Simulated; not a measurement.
# MgCr₂O₄: predicting SCF behaviour

System: MgCr₂O₄, a measured crystal structure (space group Fd-3m); the cell holds 14 atoms. Source: COD entry 9006238, which need not be the ambient phase.

```xyz
14
Lattice="0.0000 4.1670 4.1670 4.1670 0.0000 4.1670 4.1670 4.1670 0.0000" Properties=species:S:1:pos:R:3 pbc="T T T"
Mg    6.2506    6.2506    6.2506
Mg    4.1670    4.1670    4.1670
Cr    1.0418    1.0418    1.0418
Cr    1.0418    3.1253    3.1253
Cr    3.1253    3.1253    1.0418
Cr    3.1253    1.0418    3.1253
O     7.3898    7.3898    7.3898
O     3.0278    5.3063    5.3063
O     5.1113    5.1113    7.3898
O     5.3063    3.0278    5.3063
O     7.3898    5.1113    5.1113
O     3.0278    3.0278    3.0278
O     5.1113    7.3898    5.1113
O     5.3063    5.3063    3.0278
```

Atoms are numbered from 1 in the order listed.

These are results of a development build ahead of 0.2.0, DFT, PBE+U, PAW, plane waves, scalar-relativistic, not measurements.

| Setting | Value |
| --- | --- |
| Hubbard term (Dudarev form) | U − J = 2.4 eV on Cr d, on Löwdin-orthonormalised all-electron atomic orbitals |
| Plane-wave cutoff | 420 eV |
| k-point mesh | 3×3×3 (Γ-centred) |
| Occupations | Fermi–Dirac smearing, 0.02 eV |
| Spin | collinear, starting moments Cr3 3.00, Cr4 3.00, Cr5 3.00, Cr6 3.00 μB |

Moments by site are taken inside atomic spheres; the rest lies between them.

The starting density is a sum of atomic densities. β is the mixing step of the charge; the magnetisation has a step of its own, which the program sets unless it is named.

A static U favours moments and orbital order; the result depends on U and need not be the measured state. Only one magnetic start was run, with no search, so the state need not be the lowest.

Default run: converged in 11 iterations, ferromagnetic, site moments Cr3 2.46, Cr4 2.46, Cr5 2.46, Cr6 2.46 μB, total 12.00 μB per cell, a gap of 2.72 eV on the k-mesh. The search for lower states is off, and runs that name a mixer don't switch to direct minimisation.

(1) What happens with Anderson, β 1.5, history 8 (limit 100 iterations)?

(2) What happens with linear mixing, β 0.9, no preconditioner (limit 100 iterations)?

(3) Outcome with Anderson, β 0.8, history 8, no preconditioner (limit 100 iterations)?

(4) Change to k-point mesh 2x2x2 (limit 100 iterations). Does it converge, and to what?

(5) Rank these settings by the iterations they needed, fewest first.
A. Broyden, β 0.3, preconditioner Kerker
B. Broyden, β 0.4, magnetisation mixing 0.4
C. default SCF settings

## Answers

(1) Input refused. invalid value for `scf.mixing.beta`: must be finite and in (0, 1]; got 1.5

(2) Cut off at the time limit after 89 iterations. The run falls into a cycle of 2 steps and the residual stays around 4e+04 eV: the moment flips between about -2.12 and 0.01 μB, as each step overshoots and the next one undoes it.

(3) Converged in 12 iterations: the same free energy.

(4) Converged in 11 iterations: free energy shifted by +5.2 meV/atom, forces change by up to 0.005 eV/Å, pressure 8.0 GPa against 7.9.

(5) C (11), B (12), A (17).

Cost: 6 of the runs behind this (inputs of 14 atoms; 1 unconverged or failed) lasted 4.3 s to 4.1 min of wall time each (median 6.5 s), on 2 threads of Intel Xeon Platinum 8259CL (Skylake/Cascade Lake). Launch command: `dft run input.yaml --threads 2 --pin off --max-ram 5120MiB --backend cpu --events-out ev --progress --plain --runs-dir out`. The hosts were shared with other jobs.
